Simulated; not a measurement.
# Run record: elastic constants by finite strains of MgTe (P6_3mc)

Method: r²SCAN, all-electron LAPW, scalar-relativistic.

Cell and atoms were relaxed beforehand by PAW with this functional.

Launched as:

```sh
dft run input.yaml --threads 2 --pin off --max-ram 5120MiB --backend cpu --events-out ev --progress --plain --runs-dir out
```

input.yaml:

```yaml
crystal:
  lattice:
    - [4.57686983822, 0.0, 0.0]
    - [-2.28843491911, 3.96368554972, 0.0]
    - [0.0, 0.0, 7.45365432879]
  atoms:
    - { symbol: Mg, position: [0.333333333333, 0.666666666667, 0.004383197544] }
    - { symbol: Mg, position: [0.666666666667, 0.333333333333, 0.504383197544] }
    - { symbol: Te, position: [0.333333333333, 0.666666666667, 0.380616802456] }
    - { symbol: Te, position: [0.666666666667, 0.333333333333, 0.880616802456] }
kpoints:
  mp_grid: { grid: [6, 6, 4] }
scf:
  occupations: { method: fixed }
hamiltonian:
  xc: r2scan
  pseudopotentials: { kind: all_electron, lapw: { basis_error: 0.001 } }
elastic:
  mode: relaxed_ion
  stencil: two_point
  amplitude: 0.008
```

Output (shortened where marked):

```
Warning: RAYON_NUM_THREADS=2 ignored (pool sized by the plan → 2); use --threads N
LAPW: plane waves up to 7.530 Å⁻¹, error target 1.0e-3 eV per atom; small_component_spin mean_spin; Mg in spheres of 1.239 Å, 10 of its electrons in bands, Dirac shells []; Te in spheres of 1.475 Å, 24 of its electrons in bands, ...
Engine: dft, aarch64-unknown-linux-gnu
Pseudopotentials: kind: all_electron
Pseudopotential: Mg, LAPW, valence charge 10, lapw/all_electron/scalar/gaussian/Mg, Koelling and Harmon's equation, gaussian nucleus
Pseudopotential: Te, LAPW, valence charge 24, lapw/all_electron/scalar/gaussian/Te, Koelling and Harmon's equation, gaussian nucleus
Functional definition: r2SCAN
  parameter k0 = 0.174
  parameter k1 = 0.065
  parameter a1 = 4.9479
  exchange = r2scan_x(k0 = k0, k1 = k1, a1 = a1)
  correlation = r2scan_c
davidson cushion auto → on  (no smearing: the cushion is to keep the highest requested band from converging to the state above it; pin scf.eigensolver.cushion to override)
Crystal: 4 atoms, lattice volume = 135.219 Å³
Basis set: ecut = 216.0139172633012 eV, 989 PW (Γ), exchange–correlation at level 3
Bands: 41, of which v1, the nominal top of the filled ones, is band 34 counted from 1 (33 counted from 0)
Symmetry: 12 space group operations
Space group: P63mc (ITA 186), of the structure as read, at distance tolerance 5.1e-5 Å
k-points: 21 of 144 (time reversal used)
Non-local potential: Mg, projectors of the file, none
Non-local potential: Te, projectors of the file, none
Initial density: superposition of atomic densities (chi_scale 0.1, normalization cell, long waves kept (reshape's long-wave potential 0.00 eV rms))
Initial wavefunctions: plane waves of lowest kinetic energy (no species holds an atomic orbital)
Functional: x = r2scan, c = r2scan; τ floored in thin density (d = 2e-4 eV/Å³)
iter 1 solved again at ethr=2.14e-3 eV; its pass at ethr=1.00e-1 eV (dr2=1.45e0 eV) is discarded
[... 169 lines left out ...]
  atoms:
    - { symbol: Mg, position: [0.3333333333333335, 0.666666666666667, 0.004387957145987344] }
    - { symbol: Mg, position: [0.6666666666666667, 0.3333333333333335, 0.5043879571459873] }
    - { symbol: Te, position: [0.3333333333333335, 0.666666666666667, 0.3806120428540126] }
    - { symbol: Te, position: [0.6666666666666667, 0.3333333333333335, 0.8806120428540127] }
  C = ∂σ_k/∂η_j (tension-positive GPa; Voigt order 11 22 33 23 13 12):
        56.581     30.532     25.233      0.000     -0.000     -0.000
        30.532     56.581     25.233     -0.000      0.000     -0.000
        25.233     25.233     62.076      0.000     -0.000     -0.000
         0.000      0.000      0.000     11.591      0.000      0.000
         0.000      0.000      0.000      0.000     11.591      0.000
        -0.000      0.000     -0.000      0.000      0.000     13.024
  reference stress σ⁰ (GPa):     -0.006     -0.006     -0.013     -0.000      0.000      0.000
  no Pulay correction (none for the plane-wave cutoff is built on LAPW): the batch's stresses and constants are at fixed plane waves
  C* (energy form; C + prestress term) asymmetry max|C*_kj − C*_jk| = 6.482e-3 GPa — a small one proves nothing (zero by symmetry where the batch's group is 432, −43m or m−3m); a large one is finite-difference/SCF noise where ...
  moduli (Voigt/Reuss/Hill, GPa): K = 37.47/37.47/37.47   G = 13.52/13.14/13.33   E = 35.76   ν = 0.341
  mechanically stable: yes (min eigenvalue of sym C = 11.59 GPa)
  where every solve meets its electron count the energy-path curvature estimates C_jj along a normal strain and C_jj − ¼(σ⁰_aa + σ⁰_bb) along a shear (ab), closely only under elastic.basis: deformed
  strain η (Voigt 11):  stress-route row diagonal C_11 = 56.58 GPa, energy-path curvature d²(F+E_count)/dδ²/Ω₀ = 56.58 GPa
         δ    σ_11 (GPa)             F (eV)   n_scf  n_hpsi   n_pw
    -8.000e-3      -0.4655     -380731.4281819       3   18615   1002   relax 5 steps, max|allowed force component| 1.45e-6 eV/Å
     8.000e-3       0.4398     -380731.4282956       4   23335   1002   relax 3 steps, max|allowed force component| 1.47e-5 eV/Å
  strain η (Voigt 33):  stress-route row diagonal C_33 = 62.08 GPa, energy-path curvature d²(F+E_count)/dδ²/Ω₀ = 62.09 GPa
         δ    σ_33 (GPa)             F (eV)   n_scf  n_hpsi   n_pw
    -8.000e-3      -0.5119     -380731.4279998       4   12640   1002   relax 3 steps, max|allowed force component| 4.81e-5 eV/Å
     8.000e-3       0.4813     -380731.4281798       3    9944   1002   relax 4 steps, max|allowed force component| 2.44e-6 eV/Å
  strain η (Voigt 23):  stress-route row diagonal C_44 = 11.59 GPa, energy-path curvature d²(F+E_count)/dδ²/Ω₀ = 11.60 GPa
         δ    σ_23 (GPa)             F (eV)   n_scf  n_hpsi   n_pw
    -8.000e-3      -0.0927     -380731.4294536       4   28215   1002   relax 3 steps, max|allowed force component| 1.31e-5 eV/Å
     8.000e-3       0.0927     -380731.4294536       4   28214   1002   relax 4 steps, max|allowed force component| 5.53e-6 eV/Å
```

The calculation finished and met its thresholds.

**Elastic moduli**

Elastic constants of a crystal by Kohn-Sham DFT: slopes of the stress over finite engineering strains of the given cell, Voigt indices, Cartesian axes as in the input; Hill averages of a grain aggregate, Debye temperature from the mean sound speed over directions.

| Quantity | Value |
| --- | --- |
| Bulk modulus | 37.47 GPa |
| Shear modulus | 13.33 GPa |
| Young modulus | 35.76 GPa |
| Poisson ratio | 0.341 |
| Bulk over shear modulus | 2.81 |
| Elastic anisotropy index | 0.1457 |
| Least young modulus | 32.51 GPa |
| Largest young modulus | 47.46 GPa |
| Longitudinal sound speed | 3848 m/s |
| Transverse sound speed | 1890 m/s |
| Elastic debye temperature | 195 K |
| Linear compressibility (x, y, z) | 8.912, 8.912, 8.864 1/TPa |

**Strained cells**

Stress of each strained cell less that at rest, tension positive.

| strain component | strain | stress xx (GPa) | stress yy (GPa) | stress zz (GPa) | stress yz (GPa) | stress xz (GPa) | stress xy (GPa) | relaxation steps |
| --- | --- | --- | --- | --- | --- | --- | --- | --- |
| xx | -0.008 | -0.459 | -0.2485 | -0.2055 | 0 | 0 | 0 | 5 |
| xx | 0.008 | 0.4463 | 0.24 | 0.1983 | 0 | 0 | 0 | 3 |
| zz | -0.008 | -0.208 | -0.208 | -0.4993 | 0 | 0 | 0 | 3 |
| zz | 0.008 | 0.1958 | 0.1958 | 0.4939 | 0 | 0 | 0 | 4 |
| yz | -0.008 | -0.0001 | 0.0016 | -0.0005 | -0.0927 | 0 | 0 | 3 |
| yz | 0.008 | -0.0001 | 0.0016 | -0.0005 | 0.0927 | 0 | 0 | 4 |

Elastic constants:

```
Pressure at rest         : 0.009 GPa
Least elastic eigenvalue : 11.59 GPa
Elastically stable       : yes
```

```
index  elastic (GPa)
   11          56.58
   12          30.53
   13          25.23
   33          62.08
   44          11.59
```

Keep in mind: constants at zero field, no piezoelectric stiffening.

It took 13 min on 2 threads of Arm Neoverse V1 (shared host), peak memory 0.64 GiB.
